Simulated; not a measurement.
A plane-wave DFT run (scalar-relativistic PAW potentials unless the input names others): input and command.

```yaml
crystal:
  lattice:
    - [3.259, 0.0, 0.0]
    - [0.0, 3.259, 0.0]
    - [0.0, 0.0, 3.259]
  atoms:
    - { symbol: Xx, position: [0.5, 0.5, 0.5] }
    - { symbol: Au, position: [0.0, 0.0, 0.0] }
basis:
  ecutwfc: 420
kpoints:
  mp_grid: { grid: [12, 12, 12] }
hamiltonian:
  xc: pbe
scf:
  occupations: { method: gaussian, width: 0.1 }
  max_iter: 80
output:
  forces: true
  eigenvalues: true
  stress: true
relax:
  adjacent_minimum: "off"
  f_tol: 0.02
  max_steps: 70
  cell: { stress_tol: 0.1 }
```

```bash
dft run input.yaml --threads 2 --pin off --max-ram 5120MiB --backend cpu --events-out ev --progress --plain --runs-dir out
```

Question: Will this input run?

Answer: The program refuses it, because of an unknown element (crystal.atoms[0].symbol: "Mg" → "Xx"). With the sound run's settings it is accepted.

Abridged log:
```
Error: YAML parse error: error: line 7 column 17: `Xx` is not an element symbol (H … Og, case-exact)
 --> <input>:7:17
  |
5 |     - [0.0, 0.0, 3.259]
6 |   atoms:
7 |     - { symbol: Xx, position: [0.5, 0.5, 0.5] }
  |                 ^ `Xx` is not an element symbol (H … Og, case-exact)
8 |     - { symbol: Au, position: [0.0, 0.0, 0.0] }
9 | basis:
  |
```